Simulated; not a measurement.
The system is CsI.

```
Cs I
1.0
     4.56670    0.00000    0.00000
     0.00000    4.56670    0.00000
     0.00000    0.00000    4.56670
Cs I
1 1
Direct
  0.00000 0.00000 0.00000
  0.50000 0.50000 0.50000
```

```yaml
Program: an electronic-structure code
Task: relaxation of cell and atoms
Functional: BLYP
Potentials_or_basis: all-electron LAPW, scalar-relativistic
Basis_error_allowed: 0.001 eV/atom
k_mesh: 6 × 6 × 6
Occupations: fermi-dirac, width 0.05 eV
Spin: no spin polarisation
```

At the start: volume 47.62 Å³/atom.

Q: How do energy, volume and symmetry change on relaxing?

A: Over 5 steps the energy falls by 43.7 meV/atom and the volume is 56.37 Å³/atom (+18.4 %); space group Pm-3m (No. 221, to 0.05 Å).

Step by step:
```csv
step,energy change (eV),largest force (eV/Å),volume (Å³)
1,0.0000,0.0000,95.24
2,-0.0509,0.0000,100.59
3,-0.0851,0.0000,109.00
4,-0.0874,0.0000,112.74
5,-0.0874,0.0000,112.74
```

Final structure:
```
Cs I
1.0
     4.83094    0.00000    0.00000
     0.00000    4.83094    0.00000
     0.00000    0.00000    4.83094
Cs I
1 1
Cartesian
  0.0000 0.0000 0.0000
  2.4155 2.4155 2.4155
```

Caveat: the volume moved by over 15 %; the volume moved by +18 % from the deposited cell, more than functionals usually miss.

Cost: the BLYP cell relaxation behind this (2 atoms in its input) took 14 s (wall time) on one thread of Arm Neoverse V2, with a peak memory of 0.26 GiB. Command: `dft run input.yaml --threads 1 --pin off --max-ram 3072MiB --backend cpu --events-out ev --progress --plain --runs-dir out`. The host was shared with other jobs. The program was a development build.
